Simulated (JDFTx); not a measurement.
# YSb under changes of volume

One of the cells (29.647 Å³/atom); the others are scaled copies at fixed shape and fractional positions:

```xyz
2
Lattice="0.0000 3.0950 3.0950 3.0950 0.0000 3.0950 3.0950 3.0950 0.0000" Properties=species:S:1:pos:R:3 pbc="T T T"
Sb    0.0000    0.0000    0.0000
Y     3.0950    3.0950    3.0950
```

```yaml
Program: JDFTx 1.7.0 (patched build)
Functional: LDA
Potentials_or_basis: PseudoDojo-SR-LDA-0.4.1-standard with smoothed tails
Cutoff: 1143 eV
Density_cutoff: 9143 eV
k_mesh: 8 × 8 × 8
Occupations: fermi-dirac, width 0.05 eV
Spin: no spin polarisation
```

| volume (Å³/atom) | energy over the lowest point (meV/atom) | pressure (GPa) |
| --- | --- | --- |
| 27.868 | 0.00 | -0.1 |
| 28.461 | 2.91 | -1.5 |
| 29.054 | 10.77 | -2.8 |
| 29.647 | 23.07 | -3.9 |
| 30.240 | 39.38 | -4.9 |
| 30.833 | ? | ? |
| 31.426 | 82.41 | -6.7 |

Question: What does the run at 30.833 Å³/atom give?

Answer: Energy over the lowest point 59.29 meV/atom; pressure -5.8 GPa.

Worked out: A Birch-Murnaghan fit of order 3 (a polynomial in V^(-2/3)) to the other rows has its minimum at 27.84 Å³/atom, just outside them, with B0 = V·E''(V) = 70 GPa and B' = 4.0. It gives 59.28 meV/atom at 30.833 Å³/atom, against the run's 59.29, and -dE/dV = -5.8 GPa, against -5.8.

Energies are extrapolated to zero smearing.

Run times: 7 timed runs behind this (LDA equation of state; inputs of 2 atoms) took 4.9 to 6.8 min of wall time each (median 6.5 min), on one thread of Arm Neoverse N1. Launch command: `jdftx -c 1 -i YSb.in -o YSb.out`. The hosts were shared with other jobs.
